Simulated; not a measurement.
**Which way does BeCl2 + CdF2 ⇌ BeF2 + CdCl2 run?**

Plane-wave DFT with scalar-relativistic PAW potentials, cutoff 420 eV, Γ-centred meshes chosen by cell and gap, Gaussian smearing with energies taken to zero width. Every cell was relaxed (cell and atoms) in a run of its own, within the symmetry of its start. Functional: PBE.

Total energies hold large constants for each element; a whole number of eV per atom of each element is taken off below, which cancels in a balanced reaction.

| compound | lowest structure computed | structures tried | V (Å³/atom) | gap on mesh (eV) | E (eV per formula unit, common shift removed) |
| --- | --- | --- | --- | --- | --- |
| BeCl2 | Ibam | 7 | 29.74 | 6.24 | -5.0799 |
| CdF2 | Fm-3m | 4 | 13.72 | 2.92 | -6.1692 |
| BeF2 | P6_222 | 5 | 12.58 | 8.10 | -8.7043 |
| CdCl2 | R-3m | 3 | 29.75 | 3.65 | -4.7705 |

Work out the reaction energy at 0 K.

ΔE = E(BeF2) + E(CdCl2) − E(BeCl2) − E(CdF2) = -2.226 eV, or -215 kJ per mole of reaction (-371 meV/atom). The right side is lower: Be takes F and Cd takes Cl. All four are computed as solids; where they are solids at ordinary conditions entropy changes little. A lower structure that wasn't tried would shift the value, and mixed crystals may lie lower than either side.

Each cell of BeCl2, CdCl2 holds layers, chains or molecules, and where no dispersion correction was added their binding is poorly described.

Run times: 4 timed runs behind this (PBE cell relaxation; inputs of 3 to 9 atoms) took 5.2 to 34 s of wall time each, on 1 to 4 threads of various Arm Neoverse and Intel Xeon processors. Launch command of the longest: `dft run input.yaml --threads 1 --pin off --max-ram 2560MiB --backend cpu --events-out ev --progress --plain --runs-dir out`. The hosts were shared, so the times are rough. The program was a development build.
